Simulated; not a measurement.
The cell is COD entry 2310239, as deposited and not checked against the literature; nothing was relaxed.

Input and log of a run on NbRu3: DFT, PBE, all-electron PAW with datasets made for the crystal, scalar-relativistic.

```yaml
crystal:
  lattice:
    - [3.88, 0.0, 0.0]
    - [0.0, 3.88, 0.0]
    - [0.0, 0.0, 3.88]
  atoms:
    - { symbol: Nb, position: [0.0, 0.0, 0.0] }
    - { symbol: Ru, position: [0.0, 0.5, 0.5] }
    - { symbol: Ru, position: [0.5, 0.0, 0.5] }
    - { symbol: Ru, position: [0.5, 0.5, 0.0] }
kpoints:
  mp_grid: { grid: [9, 9, 9] }
  band_path:
    path:
      - [0.0, 0.0, 0.0]
      - [0.0, 0.5, 0.0]
      - [0.5, 0.5, 0.0]
      - [0.0, 0.0, 0.0]
      - [0.5, 0.5, 0.5]
      - [0.0, 0.5, 0.0]
      - [0.5, 0.5, 0.5]
      - [0.5, 0.5, 0.0]
    npoints: 8
scf:
  occupations: { method: fermi_dirac, width: 0.05 }
hamiltonian:
  xc: pbe
  pseudopotentials: { kind: all_electron, datasets: crystal }
output:
  forces: true
  stress: true
  eigenvalues: true
  efg: { contact_densities: true }
```

Output:

```
hamiltonian.pseudopotentials.datasets: crystal makes datasets for this crystal and solves the spheres of its atoms anew in each pass: cutoff 260.0 eV, the density's 1040.0 eV; for an error of 0.50 meV an atom under PBE, 2.0 meV for the cell; an energy difference from a run of another recipe may be off by several times the error for the cell, under r2SCAN by more, where some 0.1 meV an atom stays at smaller errors; Nb in spheres of 1.371 Å, 13 of its electrons in bands; Ru in spheres of 1.371 Å, 16 of its electrons in bands
band count auto-derived: 41 (N_el = 61.0; filled up to band 31; 37 by the electrons, moments and atoms)
Nb, Ru: output.efg is read without spin–orbit coupling, which moves field gradients at and beside such atoms by some per cent and up to a factor of two; PAW files take it under magnetization.noncollinear and magnetization.spin_orbit
Engine: dft
Pseudopotentials: kind: all_electron
Pseudopotential: Nb, paw, valence charge 13, recommended cutoff 260 eV (normal), Koelling and Harmon's equation, gaussian nucleus
Pseudopotential: Ru, paw, valence charge 16, recommended cutoff 260 eV (normal), Koelling and Harmon's equation, gaussian nucleus
Functional definition: PBE
  parameter kappa = 0.804
  parameter beta = 0.06672455060314922
  exchange = pbe_x(kappa = kappa, mu = beta*pi^2/3)
  correlation = pbe_c(beta = beta)
Crystal: 4 atoms, lattice volume = 58.411 Å³
Basis set: ecut = 260 eV, 587 PW (Γ), exchange–correlation on 48×48×48 points (8 copies of the dense FFT grid, shifted against one another)
Bands: 41, of which v1, the nominal top of the filled ones, is band 31 counted from 1 (30 counted from 0)
Symmetry: 48 space group operations
Space group: Pm-3m (ITA 221), of the structure as read, at distance tolerance 3.9e-5 Å
k-points: 35 of 729
Non-local potential: Nb, projectors of the file, l = 0: 2, l = 1: 2, l = 2: 2
Non-local potential: Ru, projectors of the file, l = 0: 2, l = 1: 2, l = 2: 2
PAW form: soft (Blöchl's): semilocal exchange-correlation on the pseudo side does not see the compensation charge
PAW one-centre angular grid: Nb, 590 points (default); XC on its mesh's 1887 points in the sphere
PAW one-centre angular grid: Ru, 590 points (default); XC on its mesh's 1879 points in the sphere
Initial density: superposition of atomic densities (neutral atoms: chi_scale 0, normalization atom)
Initial wavefunctions: pseudopotential atomic-orbital guess
Functional: x = pbe(κ = 0.804, μ = 0.2195149727645171), c = pbe(β = 0.06672455060314922)
iter 1 solved again at ethr=1.39e-2 eV; its pass at ethr=1.00e-1 eV (dr2=8.50e0 eV) is discarded
SCF iter   1: F=—  HF=-473834.351923 eV  |F-HF|=—  |Δ(HF+E_count)|=         —  Δρ=1.24e-1  dr2=8.83e0  ethr=1.39e-2  ⟨swp⟩=2.5  Hψ=6988  notcnv=0
preconditioner: auto → Kerker (q_TF=auto, 2.748 Å⁻¹)  [metal: Δε(μ)=0.033 eV  Ē_g=7.000 eV  σ=0.050 eV  W_gap=0.17  n_scr=18 (ndim 8)  ℏωp=26.2 eV  f_vac=0.000  D(μ)=4.90/eV (n_scr^D=56)]
SCF iter   2: F=—  HF=-473832.690889 eV  |F-HF|=—  |Δ(HF+E_count)|=    1.66e0  Δρ=6.61e-2  dr2=2.74e0  ethr=1.39e-2  ⟨swp⟩=2.0  Hψ=2870  notcnv=0
iter 3 solved again at ethr=2.15e-4 eV; its pass at ethr=4.49e-3 eV (dr2=1.31e-1 eV) is discarded
SCF iter   3: F=—  HF=-473831.677573 eV  |F-HF|=—  |Δ(HF+E_count)|=    1.01e0  Δρ=1.56e-2  dr2=1.31e-1  ethr=2.15e-4  ⟨swp⟩=2.0  Hψ=6328  notcnv=0
SCF iter   4: F=—  HF=-473831.741673 eV  |F-HF|=—  |Δ(HF+E_count)|=   6.41e-2  Δρ=1.07e-2  dr2=6.93e-2  ethr=2.14e-4  ⟨swp⟩=3.0  Hψ=3431  notcnv=0
SCF iter   5: F=—  HF=-473831.798936 eV  |F-HF|=—  |Δ(HF+E_count)|=   5.73e-2  Δρ=5.89e-3  dr2=1.66e-2  ethr=1.14e-4  ⟨swp⟩=2.4  Hψ=2859  notcnv=0
SCF iter   6: F=—  HF=-473831.802658 eV  |F-HF|=—  |Δ(HF+E_count)|=   3.72e-3  Δρ=2.39e-3  dr2=5.72e-3  ethr=2.73e-5  ⟨swp⟩=3.0  Hψ=2989  notcnv=0
SCF iter   7: F=—  HF=-473831.805685 eV  |F-HF|=—  |Δ(HF+E_count)|=   3.03e-3  Δρ=3.75e-4  dr2=4.75e-5  ethr=9.38e-6  ⟨swp⟩=2.0  Hψ=2992  notcnv=0
SCF iter   8: F=—  HF=-473831.805676 eV  |F-HF|=—  |Δ(HF+E_count)|=   8.62e-6  Δρ=4.60e-4  dr2=2.28e-4  ethr=7.78e-8  ⟨swp⟩=3.0  Hψ=3185  notcnv=0
SCF iter   9: F=—  HF=-473831.805653 eV  |F-HF|=—  |Δ(HF+E_count)|=   2.30e-5  Δρ=9.58e-5  dr2=5.84e-6  ethr=7.78e-8  ⟨swp⟩=3.0  Hψ=2671  notcnv=0
SCF iter  10: F=—  HF=-473831.805652 eV  |F-HF|=—  |Δ(HF+E_count)|=   1.53e-6  Δρ=6.48e-5  dr2=3.33e-6  ethr=9.57e-9  ⟨swp⟩=2.0  Hψ=2521  notcnv=0
SCF iter  11: F=—  HF=-473831.805651 eV  |F-HF|=—  |Δ(HF+E_count)|=   4.39e-7  Δρ=1.31e-5  dr2=1.25e-7  ethr=5.45e-9  ⟨swp⟩=2.0  Hψ=2521  notcnv=0
SCF iter  12: F=-473831.805651 eV  HF=-473831.805651 eV  |F-HF|=4.66e-10  |Δ(HF+E_count)|=   1.30e-8  Δρ=1.06e-6  dr2=8.68e-10  ethr=2.05e-10  ⟨swp⟩=3.0  Hψ=2652  notcnv=0
SCF 1 converged in 12 iterations: F = -473831.805651 eV  dr2 = 8.68e-10
  Residual-converged pass: ⟨swp⟩=3.0  Hψ=2776  notcnv=0  max |occ|·‖R‖ = 6.6e-6 eV (tolerance 6.7e-6 eV)  dr2=8.92e-10  dr2_onsite=2.99e-10  max |Δocc| = 1.7e-10
  greatest PAW one-centre occupation: 0.999 electrons in one spin orbital (limit 2), on the Ru atom at site 3 (counted from 0), in its partial waves of l = 1
NSCF: frozen V_eff on 57 k-points
SCF converged after 12 iterations
Free energy (F): -473831.805651 eV
Harris-Foulkes:  -473831.805651 eV  (|F-HF|=4.66e-10)
Internal energy: -473831.760978 eV  (E = F + TS)
E sigma→0 (E₀):  -473831.783315 eV
Entropy (-TS):   -0.044673 eV (-11.168 meV/atom)
Past the cutoff: the bands carry plane waves up to 1.75 times it, of which those up to 1.5 times it add -0.000539 eV an atom, each by itself; the spheres take 0.000311 eV an atom off the energy for waves past 1.75 times it
By the cutoff:   a pressure is off by up to 0.008 GPa (1.2 times the spheres' own share and the shells' term, over an atom's volume, and 0.004 GPa: a bound that held against runs at twice the plane waves)
Past the cutoffs: a stress includes 0.0007 GPa for waves and charges beyond them, in addition to the slope of what the spheres take
In the spheres:  the bands' charges fall short by 3.0e-7 e at most (sound up to 1e-3)
Fermi energy:    23.909408 eV
--- Per-component energies (eV) ---
  The terms above E_closure are by the made datasets' own strengths, without shells solved beside the bands.
--- Forces (eV/Å), atoms counted from 1 ---
  atom   1  Nb    -0.00000000     0.00000000    -0.00000000
  atom   2  Ru    -0.00000000     0.00000000    -0.00000000
  atom   3  Ru    -0.00000000     0.00000000     0.00000000
  atom   4  Ru    -0.00000000     0.00000000     0.00000000
  max |Σ_I F_I| component: 1.04e-29 eV/Å
--- Stress (GPa, compression-positive) ---
        3.090401       0.000000      -0.000000
        0.000000       3.090401       0.000000
       -0.000000       0.000000       3.090401
  P = ⅓ Tr σ = 3.0904 GPa (30.904 kbar)
--- PAW observables at the nuclei: V_zz in 10²¹ V/m², potentials from the cell's mean, atoms counted from 1 ---
  atom   1  Nb V_zz =    +0.000000   η = 0.0000   by run symmetry: forbidden
            electrostatic potential = -6148.519637 V   contact ρ = 540989.748965 e/Å³
  atom   2  Ru V_zz =    -0.682118   η = 0.0000   by run symmetry: allowed
            electrostatic potential = -6804.378965 V   contact ρ = 719533.973759 e/Å³
  atom   3  Ru V_zz =    -0.682118   η = 0.0000   by run symmetry: allowed
            electrostatic potential = -6804.378966 V   contact ρ = 719533.973727 e/Å³
  atom   4  Ru V_zz =    -0.682118   η = 0.0000   by run symmetry: allowed
            electrostatic potential = -6804.378964 V   contact ρ = 719533.973759 e/Å³
--- Band table (eV; the first three rows and the last of 35) ---
  k-point 0: bands = ["-48.5366", "-48.4012", "-48.4012", "-30.8194", "-18.7773", "-18.7773", "-18.7773", "-18.3942", "-18.3942", "-18.3942", "-18.2041", "-18.2041", "-18.2041", "-6.8833", "-6.8833", "-6.8833", "16.7461", "18.2739", "18.2739", "18.4268", "18.8660", "18.8660", "18.8660", "22.1550", "22.1550", "22.1550", "24.3935", "24.3935", "25.6977", "26.2165", "26.2165", "26.2165", "27.5404", "27.5404", "27.9056", "27.9056", "27.9056"]
  k-point 1: bands = ["-48.5330", "-48.4049", "-48.4012", "-30.8197", "-18.7671", "-18.7671", "-18.7603", "-18.3974", "-18.3974", "-18.3955", "-18.2217", "-18.2111", "-18.2111", "-6.8938", "-6.8860", "-6.8860", "16.9189", "18.3903", "18.4069", "18.5399", "18.9409", "18.9904", "18.9904", "22.0237", "22.2442", "22.2442", "24.2475", "24.4230", "25.5156", "25.5156", "25.5399", "26.2170", "26.9731", "27.3994", "27.4429", "27.4429", "27.7244"]
  k-point 2: bands = ["-48.5227", "-48.4151", "-48.4011", "-30.8204", "-18.7391", "-18.7391", "-18.7112", "-18.4082", "-18.4082", "-18.3987", "-18.2723", "-18.2284", "-18.2284", "-6.9201", "-6.8927", "-6.8927", "17.4125", "18.6929", "18.7813", "18.8669", "19.1608", "19.3588", "19.3588", "21.6645", "22.4966", "22.4966", "23.8498", "24.2764", "24.2764", "24.4856", "25.0831", "25.7112", "26.2183", "26.6809", "26.6809", "27.0781", "27.1524"]
  k-point 34: bands = ["-48.4482", "-48.4442", "-48.4442", "-30.8163", "-18.9621", "-18.7084", "-18.7084", "-18.7084", "-18.2507", "-18.2507", "-18.2049", "-18.2049", "-18.2038", "-6.9122", "-6.9076", "-6.9076", "18.6332", "18.6918", "18.6918", "18.9586", "21.6119", "21.6119", "21.7502", "21.9458", "22.1178", "22.1178", "22.4843", "22.4843", "24.5064", "24.6831", "24.6831", "25.2131", "25.7524", "26.2643", "26.2643", "27.3260", "27.3260"]
```

Spin polarisation is left out, and whether a magnetic state lies lower isn't shown here.

Cost: a run of the calculation behind this (4 atoms in its input) took 38 s of wall time on one thread (processor not recorded). The program was a development build.
